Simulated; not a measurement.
The system is BaO2.

```
Ba O
1.0
    -1.90080    1.90080    3.38930
     1.90080   -1.90080    3.38930
     1.90080    1.90080   -3.38930
Ba O
1 2
Direct
  0.00000 0.00000 0.00000
  0.60930 0.60930 0.00000
  0.39070 0.39070 0.00000
```

Program: an electronic-structure code. Alike in all runs: potentials or basis built-in PAW; no spin polarisation; cell as given; cutoff (eV) 420.

Problem. Order these runs on this cell by their pressure, lowest first.
A. level PBE0; k mesh 6 × 6 × 6; smearing fermi-dirac 0.05 eV
B. level revPBE; k mesh 6 × 6 × 6; smearing fermi-dirac 0.05 eV
C. level PBE; k mesh 10 × 10 × 10; smearing gaussian 0.011 eV
D. level HSE06 form with a typed share of exact exchange; k mesh 6 × 6 × 6; smearing fermi-dirac 0.05 eV; share of exact exchange 0.5
E. level BLYP; k mesh 6 × 6 × 6; smearing fermi-dirac 0.05 eV

Solution. D (-2.5 GPa), A (0.1 GPa), C (2.9 GPa), B (5.4 GPa), E (7.1 GPa).

Caveats: the PAW data sets come from PBE, with cores solved anew for the run's functional, which leaves a small shift of forces and pressure (some runs); the thresholds are loose for stress (some runs).

Run times: 5 timed runs behind this (inputs of 3 atoms) took 2.3 to 32 s of wall time each (median 4 s), on 1 to 2 threads of Arm Neoverse V2 or Intel Xeon at 2.3 GHz. Of these: PBE single point, 4 s on one thread. The hosts were shared with other jobs. The program was a development build.
